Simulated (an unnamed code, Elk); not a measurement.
**Deforming ZnS**

```
CELL_PARAMETERS angstrom
3.81100 0.00000 0.00000
-1.90550 3.30042 0.00000
0.00000 0.00000 6.23400
ATOMIC_POSITIONS crystal
Zn 0.33333 0.66667 0.00000
Zn 0.66667 0.33333 0.50000
S 0.33333 0.66667 0.38500
S 0.66667 0.33333 0.88500
```

Atoms are numbered in the order listed.

The cell is COD entry 9008878, as deposited and not checked against the literature; nothing was relaxed. It differs from other determinations.

Level of theory: DFT, PBE, all-electron APW+lo, Dirac cores, scalar-relativistic bands in Elk 11.2.3 with local patches.

Settings: a Γ-centred 7×7×4 k mesh, Fermi–Dirac smearing of 0.0136 eV, R·Kmax = 8 on the mean sphere radius, lmax = 10, no spin polarisation; local orbitals for empty d or f shells were added to the species files; the unnamed code's LAPW agrees with Elk's plain run of this crystal within 0.15 eV in the gap (where the two part, Elk's levels and gaps are left out).

Semilocal functionals give too small gaps.

x, y and z are the Cartesian axes of the cell as listed; fractional coordinates follow a strain, and an engineering shear is twice the off-diagonal strain component.

Question: With this change (equal xy, yz and zx engineering shear strains of -3 %), what becomes of the gap?

Answer: Gap on the k mesh 2.24 → 2.13 eV.

Question: With this change (equal xy, yz and zx engineering shear strains of -1 %), what becomes of the gap?

Answer: Gap on the k mesh 2.24 → 2.21 eV.

Wall time of the runs with 4 atoms in the input: unnamed code, 73 s. They ran on one thread of various Arm Neoverse and Intel Xeon processors. Each time covers all that its run computed. The hosts were shared with other jobs. The unnamed code was a development build.
